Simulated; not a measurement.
# SrFe2P2 (I4/mmm): equation of state

Aim: energy against volume of SrFe2P2 in PBE, for its equilibrium volume and stiffness.

Everything below comes from runs of the program. Logs are shortened: lines on timing, memory, paths and dates and some standing lists are left out, and cuts for length are marked.

## (1) Starting point

It takes space group I4/mmm (No. 139, tetragonal). The conventional cell has a = 3.790 Å, b = 3.790 Å, c = 11.340 Å, α = 90.00°, β = 90.00°, γ = 90.00°. Around Sr (site symmetry 4/mmm) lie 8 P at 3.21 Å and 8 Fe at 3.41 Å. Fe (site symmetry -4m2) has 4 P at 2.18 Å as nearest neighbours. Around P (site symmetry 4mm) lie 4 Fe at 2.18 Å.

The cell comes from a database or a generator and needn't be the stable form of this composition.

## (2) Single point, PBE, collinear spin, ferromagnetic start, 15.31 Å³/atom (volume scaled by 0.94)

Input file input.yaml:

```yaml
crystal:
  lattice:
    - [-1.8563263917, 1.8563263917, 5.5544516214]
    - [1.8563263917, -1.8563263917, 5.5544516214]
    - [1.8563263917, 1.8563263917, -5.5544516214]
  atoms:
    - { symbol: Sr, position: [0.0, 0.0, 0.0] }
    - { symbol: Fe, position: [0.25, 0.75, 0.5], spin: 3.0 }
    - { symbol: Fe, position: [0.75, 0.25, 0.5], spin: 3.0 }
    - { symbol: P, position: [0.34416193, 0.34416193, 0.0] }
    - { symbol: P, position: [0.65583807, 0.65583807, 0.0] }
hamiltonian:
  xc: pbe
  pseudopotentials: { kind: paw }
magnetization:
  spin_polarized: true
kpoints:
  mp_grid: { grid: [10, 10, 10] }
scf:
  occupations: { method: fermi_dirac, width: 0.05 }
output:
  forces: true
  stress: true
  eigenvalues: true
```

Potentials or basis: built-in PAW.

On the command line:

```sh
dft run input.yaml --threads 2 --pin off --max-ram 5120MiB --backend cpu --events-out ev --progress --plain --runs-dir out
```

The program printed:

```text
Warning: RAYON_NUM_THREADS=2 ignored (pool sized by the plan → 2); use --threads N
basis.fft_grid_basis auto: the FFT boxes are laid along the combinations [[1, 0, 1], [0, 1, 1], [0, 0, 1]] of the cell's own vectors, 3.713, 3.713 and 6.144 Å long. The dense box has 25×25×45 points. Along the cell's own vectors, as sized, it would have 45×45×45, 3.24 times as many. Of the 16 symmetry operations that the crystal satisfies within crystal.symmetry.tolerance (time reversal apart; of a slab, those that keep its plane) the dense box along the cell's own vectors carries 16, and the one as laid loses 12 of those. basis.fft_grid_basis: typed keeps the cell's own vectors: state it where this run's energies or levels are differenced outside the engine with another run's, or held beside a run that keeps those vectors.
Engine: dft, aarch64-unknown-linux-gnu
Pseudopotentials: kind: paw
Pseudopotential: Sr, paw, valence charge 10, recommended cutoff 420 eV (normal), Sr.paw
Pseudopotential: Fe, paw, valence charge 16, recommended cutoff 420 eV (normal), Fe.paw
Pseudopotential: P, paw, valence charge 5, recommended cutoff 420 eV (normal), P.paw
Functional definition: PBE
  parameter kappa = 0.804
  parameter beta = 0.06672455060314922
  exchange = pbe_x(kappa = kappa, mu = beta*pi^2/3)
  correlation = pbe_c(beta = beta)
Crystal: 5 atoms, lattice volume = 76.561 Å³
Basis set: ecut = 420 eV, 1511 PW (Γ), FFT grids on a1+a3, a2+a3, a3, exchange–correlation on 50×50×90 points (8 copies of the dense FFT grid, shifted against one another)
Bands: 35, of which v1, the nominal top of the filled ones, is band 26 counted from 1 (25 counted from 0)
Symmetry: 16 space group operations
Space group: I4/mmm (ITA 139), of the structure as read, at distance tolerance 4.2e-5 Å
Magnetic group: BNS 139.531 (UNI 1191), of the structure as read, at distance tolerance 4.2e-5 Å
k-points: 102 of 1000
Non-local potential: Sr, projectors of the file, l = 0: 3, l = 1: 2, l = 2: 2
Non-local potential: Fe, projectors of the file, l = 0: 3, l = 1: 2, l = 2: 3, l = 3: 1
Non-local potential: P, projectors of the file, l = 0: 2, l = 1: 2, l = 2: 2
PAW form: soft (Blöchl's): semilocal exchange-correlation on the pseudo side does not see the compensation charge
[... 26 lines left out ...]
SCF converged after 13 iterations
Magnetization: -0.0000 μB (26.0000 up, 26.0000 down)
Absolute magnetization: 0.0000 μB (∫|ρ↑−ρ↓|, with the PAW one-centre terms)
Spin contamination: 0.0000 ħ² per cell (⟨S²⟩ above its minimum at these occupations)
Per-site moments (μB) at R_I (Å): [(-8.83181124575731e-8, 1.2971740725477166), (-6.731495246496227e-7, 0.8789385315603209), (-6.731495247365499e-7, 0.8789385315603209), (1.0829525849324292e-7, 0.8789385315603209), (1.0829525856378853e-7, 0.8789385315603209)]
Free energy (F): -14020.540753 eV
Harris-Foulkes:  -14020.540753 eV  (|F-HF|=6.28e-9)
Internal energy: -14020.523575 eV  (E = F + TS)
E sigma→0 (E₀):  -14020.532164 eV
Entropy (-TS):   -0.017178 eV (-3.436 meV/atom)
Fermi energy:    13.591080 eV
--- Per-component energies (eV) ---
  E_band       = -559.690281
  E_kinetic    = 1120.088469
  E_local      = -7565.287484  (includes V_loc(G=0)·N_el)
  E_nonlocal   = 696.469111
  E_hartree    = 3220.256924
  E_xc         = -542.904398
  E_vxc        = -601.771024  (∫ρ·V_xc dr)
  E_paw        = -6563.354653  (= ΣΔE_a)
  E_vpaw       = -649.695927  (= ΣTr[D̂ρ^β])
  E_aug_tail   = 0.001693  (compensation charges beyond the density's cutoff)
  E_ewald      = -4385.793238
  E_smearing   = -0.017178  (= −TS)
  E_closure    = -0.000000  (closes the sum)
  Σ components = -14020.540753   (vs F -14020.540753, Δ=0.00e0)
--- Forces (eV/Å), atoms counted from 1 ---
  atom   1  Sr    -0.00000000    -0.00000000    -0.00000000
  atom   2  Fe     0.00000000     0.00000000    -0.00000000
  atom   3  Fe    -0.00000000    -0.00000000     0.00000000
  atom   4  P      0.00000000     0.00000000     1.22024379
  atom   5  P     -0.00000000     0.00000000    -1.22024379
  max |Σ_I F_I| component: 4.44e-16 eV/Å
--- Stress (GPa, compression-positive) ---
       13.936838       0.000000       0.000000
        0.000000      13.936838      -0.000000
        0.000000      -0.000000       9.585000
  P = ⅓ Tr σ = 12.4862 GPa (124.862 kbar)
--- Band table (eV; the first three rows and the last of 204) ---
  k-point 0 ↑: bands = ["-73.1141", "-73.0816", "-39.3950", "-39.3950", "-39.2437", "-39.2437", "-39.0545", "-39.0185", "-21.4480", "-3.6063", "-3.4073", "-3.4073", "0.5827", "3.1053", "7.6579", "9.0640", "9.4780", "9.4780", "10.2347", "10.2347", "10.3352", "12.6945", "12.8418", "13.1965", "13.5518", "13.5518", "14.3307", "14.5057", "16.9039", "16.9039", "17.7533", "17.8920", "18.8208", "19.0254", "19.1964"]
  k-point 1 ↑: bands = ["-73.1125", "-73.0832", "-39.3970", "-39.3791", "-39.2604", "-39.2422", "-39.0527", "-39.0202", "-21.4417", "-3.5858", "-3.4713", "-3.4465", "0.7884", "3.0812", "7.8631", "9.1623", "9.1939", "9.5384", "9.8313", "10.2759", "10.4794", "12.6139", "12.8908", "13.0465", "13.3196", "13.3391", "14.4574", "14.4738", "16.0406", "17.2262", "17.6116", "18.2062", "18.9273", "19.1632", "19.4533"]
  k-point 2 ↑: bands = ["-73.1085", "-73.0872", "-39.4025", "-39.3376", "-39.3038", "-39.2383", "-39.0480", "-39.0245", "-21.4252", "-3.6084", "-3.5479", "-3.5350", "1.3265", "3.0432", "8.0973", "8.9167", "8.9328", "9.4655", "9.6989", "10.2928", "10.7280", "12.4060", "12.7391", "12.8284", "12.8336", "13.0239", "14.3077", "14.6141", "15.2241", "16.8185", "17.9916", "18.3399", "18.6693", "18.9391", "19.4215"]
  k-point 101 ↓: bands = ["-73.1141", "-73.0816", "-39.3949", "-39.3949", "-39.2437", "-39.2437", "-39.0545", "-39.0185", "-21.4474", "-3.6915", "-3.4064", "-3.4064", "1.1401", "2.4810", "7.7899", "9.3180", "9.3586", "9.3586", "10.3215", "10.3215", "10.3419", "12.2136", "13.2291", "13.4402", "13.7654", "13.7654", "14.3307", "14.5885", "15.5132", "16.9088", "16.9088", "18.0638", "19.0870", "19.3752", "19.8503"]
```

Run time: 40 s. Hardware: 2 threads of Arm Neoverse N1, shared host; peak memory 0.67 GiB.

What came out:

- Free energy: -14020.5408 eV
- Pressure: 12.5 GPa
- Largest force: 1.220 eV/Å
- Band gap on the k mesh: none (metal or under the smearing width)
- Net moment: 0.00 μB per cell
- Absolute moment: 0.00 μB per cell

Caveat: the starting moments collapsed, and a magnetic state may lie lower; forces of over 1 eV/Å show positions far from the minimum, so gaps and moduli don't describe the material at rest; the starting moments weren't kept.

## (3) Single point, PBE, collinear spin, ferromagnetic start, 15.64 Å³/atom (volume scaled by 0.96)

input.yaml, as its differences from that of step 2:

```diff
@@ -2,5 +2,5 @@
   lattice:
-    - [-1.8563263917, 1.8563263917, 5.5544516214]
-    - [1.8563263917, -1.8563263917, 5.5544516214]
-    - [1.8563263917, 1.8563263917, -5.5544516214]
+    - [-1.8693995435, 1.8693995435, 5.5935687667]
+    - [1.8693995435, -1.8693995435, 5.5935687667]
+    - [1.8693995435, 1.8693995435, -5.5935687667]
   atoms:
@@ -24 +24,5 @@
   eigenvalues: true
+  write_density: true
+  write_potential: true
+  elf: true
+  volumetric_format: npy
```

Potentials or basis: built-in PAW.

On the command line:

```sh
dft run input.yaml --threads 2 --pin off --max-ram 5120MiB --backend cpu --events-out ev --progress --plain --runs-dir out
```

Run time: 54 s. Hardware: 2 threads of Arm Neoverse N1, shared host; peak memory 0.73 GiB.

Results (log left out):

```
Free energy            : -14020.6493 eV
Pressure               : 8.9 GPa
Largest force          : 0.952 eV/Å
Band gap on the k mesh : none (metal or under the smearing width)
Net moment             : 0.00 μB per cell
Absolute moment        : 0.00 μB per cell
```

Caveat: the starting moments collapsed, and a magnetic state may lie lower; the starting moments weren't kept.

## (4) Single point, PBE, collinear spin, ferromagnetic start, 15.96 Å³/atom (volume scaled by 0.98)

input.yaml, as its differences from that of step 3:

```diff
@@ -2,5 +2,5 @@
   lattice:
-    - [-1.8693995435, 1.8693995435, 5.5935687667]
-    - [1.8693995435, -1.8693995435, 5.5935687667]
-    - [1.8693995435, 1.8693995435, -5.5935687667]
+    - [-1.8822923616, 1.8822923616, 5.6321463221]
+    - [1.8822923616, -1.8822923616, 5.6321463221]
+    - [1.8822923616, 1.8822923616, -5.6321463221]
   atoms:
@@ -24,5 +24 @@
   eigenvalues: true
-  write_density: true
-  write_potential: true
-  elf: true
-  volumetric_format: npy
```

On the command line:

```sh
dft run input.yaml --threads 2 --pin off --max-ram 5120MiB --backend cpu --events-out ev --progress --plain --runs-dir out
```

Run time: 41 s. Hardware: 2 threads of Arm Neoverse N1, shared host; peak memory 0.69 GiB.

It converged, with:

```
Free energy            : -14020.7236 eV
Pressure               : 5.7 GPa
Largest force          : 0.704 eV/Å
Band gap on the k mesh : none (metal or under the smearing width)
Net moment             : 0.00 μB per cell
Absolute moment        : 0.00 μB per cell
```

Caveat: the starting moments collapsed, and a magnetic state may lie lower; the starting moments weren't kept.

## (5) Single point, PBE, collinear spin, ferromagnetic start, 16.29 Å³/atom

input.yaml, as its differences from that of step 4:

```diff
@@ -2,5 +2,5 @@
   lattice:
-    - [-1.8822923616, 1.8822923616, 5.6321463221]
-    - [1.8822923616, -1.8822923616, 5.6321463221]
-    - [1.8822923616, 1.8822923616, -5.6321463221]
+    - [-1.895010939, 1.895010939, 5.6702025192]
+    - [1.895010939, -1.895010939, 5.6702025192]
+    - [1.895010939, 1.895010939, -5.6702025192]
   atoms:
```

On the command line:

```sh
dft run input.yaml --threads 2 --pin off --max-ram 5120MiB --backend cpu --events-out ev --progress --plain --runs-dir out
```

It took 45 s on 2 threads of Arm Neoverse N1, shared host; peak memory 0.67 GiB.

It converged, with:

```
Free energy            : -14020.7671 eV
Pressure               : 2.9 GPa
Largest force          : 0.476 eV/Å
Band gap on the k mesh : none (metal or under the smearing width)
Net moment             : 0.00 μB per cell
Absolute moment        : 0.00 μB per cell
```

Caveat: the starting moments collapsed, and a magnetic state may lie lower; the starting moments weren't kept.

## (6) Single point, PBE, collinear spin, ferromagnetic start, 16.62 Å³/atom (volume scaled by 1.02)

input.yaml, as its differences from that of step 5:

```diff
@@ -2,5 +2,5 @@
   lattice:
-    - [-1.895010939, 1.895010939, 5.6702025192]
-    - [1.895010939, -1.895010939, 5.6702025192]
-    - [1.895010939, 1.895010939, -5.6702025192]
+    - [-1.9075610461, 1.9075610461, 5.7077546236]
+    - [1.9075610461, -1.9075610461, 5.7077546236]
+    - [1.9075610461, 1.9075610461, -5.7077546236]
   atoms:
```

Potentials or basis: built-in PAW.

On the command line:

```sh
dft run input.yaml --threads 2 --pin off --max-ram 5120MiB --backend cpu --events-out ev --progress --plain --runs-dir out
```

It took 48 s on 2 threads of Arm Neoverse N1, shared host; peak memory 0.67 GiB.

It converged, with:

```yaml
Free_energy: -14020.7829 eV
Pressure: 0.3 GPa
Largest_force: 0.266 eV/Å
Band_gap_on_the_k_mesh: none (metal or under the smearing width)
Net_moment: 0.00 μB per cell
Absolute_moment: 0.00 μB per cell
```

Caveat: the starting moments collapsed, and a magnetic state may lie lower; the starting moments weren't kept.

## (7) Single point, PBE, collinear spin, ferromagnetic start, 16.94 Å³/atom (volume scaled by 1.04)

input.yaml, as its differences from that of step 6:

```diff
@@ -2,5 +2,5 @@
   lattice:
-    - [-1.9075610461, 1.9075610461, 5.7077546236]
-    - [1.9075610461, -1.9075610461, 5.7077546236]
-    - [1.9075610461, 1.9075610461, -5.7077546236]
+    - [-1.9199481532, 1.9199481532, 5.7448190039]
+    - [1.9199481532, -1.9199481532, 5.7448190039]
+    - [1.9199481532, 1.9199481532, -5.7448190039]
   atoms:
```

On the command line:

```sh
dft run input.yaml --threads 2 --pin off --max-ram 5120MiB --backend cpu --events-out ev --progress --plain --runs-dir out
```

It took 48 s on 2 threads of Arm Neoverse N1, shared host; peak memory 0.68 GiB.

Results (log left out):

```
Free energy            : -14020.7738 eV
Pressure               : -2.0 GPa
Largest force          : 0.072 eV/Å
Band gap on the k mesh : none (metal or under the smearing width)
Net moment             : 0.00 μB per cell
Absolute moment        : 0.00 μB per cell
```

Caveat: the starting moments collapsed, and a magnetic state may lie lower; the starting moments weren't kept.

## (8) Single point, PBE, collinear spin, ferromagnetic start, 17.27 Å³/atom (volume scaled by 1.06)

input.yaml, as its differences from that of step 7:

```diff
@@ -2,5 +2,5 @@
   lattice:
-    - [-1.9199481532, 1.9199481532, 5.7448190039]
-    - [1.9199481532, -1.9199481532, 5.7448190039]
-    - [1.9199481532, 1.9199481532, -5.7448190039]
+    - [-1.932177452, 1.932177452, 5.7814111943]
+    - [1.932177452, -1.932177452, 5.7814111943]
+    - [1.932177452, 1.932177452, -5.7814111943]
   atoms:
```

On the command line:

```sh
dft run input.yaml --threads 2 --pin off --max-ram 5120MiB --backend cpu --events-out ev --progress --plain --runs-dir out
```

Run time: 50 s. Hardware: 2 threads of Arm Neoverse N1, shared host; peak memory 0.69 GiB.

Results (log left out):

```yaml
Free_energy: -14020.7424 eV
Pressure: -4.1 GPa
Largest_force: 0.108 eV/Å
Band_gap_on_the_k_mesh: none (metal or under the smearing width)
Net_moment: 0.00 μB per cell
Absolute_moment: 0.00 μB per cell
```

Caveat: the starting moments collapsed, and a magnetic state may lie lower; the starting moments weren't kept.

## (9) Equation of state, PBE, collinear spin, ferromagnetic start

Potentials or basis: built-in PAW.

This step only gathers the single runs of the series.

What came out:

```yaml
Equilibrium_volume: 16.65 Å³/atom
Bulk_modulus_at_fixed_shape_and_positions: 123 GPa
Pressure_derivative_of_the_bulk_modulus: 4.4
```

Energy against volume, from the lowest point:
```
volume (Å³/atom)  energy (meV/atom)
          15.312              48.42
          15.638              26.71
          15.964              11.86
          16.290               3.16
          16.615               0.00
          16.941               1.81
          17.267               8.09
```

Caveat: the cell was scaled at fixed shape and fractional positions, which overstates the stiffness of a crystal with free parameters, most of all of layers and chains.
